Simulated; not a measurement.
Runs of the program on Te. The structure is monoclinic, space group C2/m (No. 12). The conventional cell has a = 7.641 Å, b = 4.296 Å, c = 5.977 Å, α = 90.00°, β = 90.90°, γ = 90.00°. Te (site symmetry 2/m) has 6 Te at 3.09 to 3.31 Å as nearest neighbours. Around Te (site symmetry m) lie 6 Te at 3.03 to 3.47 Å. This isn't the form of Te at room conditions, which is trigonal, of chains.

| task | level | potentials or basis | spin | k mesh | cutoff (eV) | pressure (GPa) | V0 of scaled cells (Å³/atom) | B0 (GPa) | largest force (eV/Å) |
| --- | --- | --- | --- | --- | --- | --- | --- | --- | --- |
| band structure | PBEsol | all-electron LAPW, scalar-relativistic | off | 5 × 5 × 4 | 183 | -1.8 | - | - | 0.02 |
| band structure | PBEsol | all-electron LAPW, relativistic spinors | SOC, no magnetisation | 5 × 5 × 4 | 183 | (a) | - | - | 0.03 |
| equation of state | r2SCAN | all-electron LAPW, scalar-relativistic | off | 7 × 7 × 5 | - | - | 32.75 | (b) | - |
| equation of state | LDA | all-electron LAPW, scalar-relativistic | off | 7 × 7 × 5 | - | - | 30.97 | (c) | - |

Alike in all rows: cell as given; smearing fermi-dirac 0.05 eV; basis error allowed 0.002 eV/atom.

Question: Fill in the values left out.

Answer: (a) -1.5; (b) 52; (c) 59.

Caveats: the k mesh is thin for a metal, which can move the energy by tens of meV per atom (some runs); the cell was scaled at fixed shape and fractional positions, which overstates the stiffness of a crystal with free parameters, most of all of layers and chains (some runs).

Wall times with 3 atoms in the input: PBEsol band structure, 10 s; LDA equation of state, 1.7 min; PBEsol band structure with spin-orbit coupling, 1.9 min; r2SCAN equation of state, 2.1 min. They ran on 2 threads of Arm Neoverse V2. Each time covers all that its run computed. The hosts were shared, so the times are rough. The program was a development build.
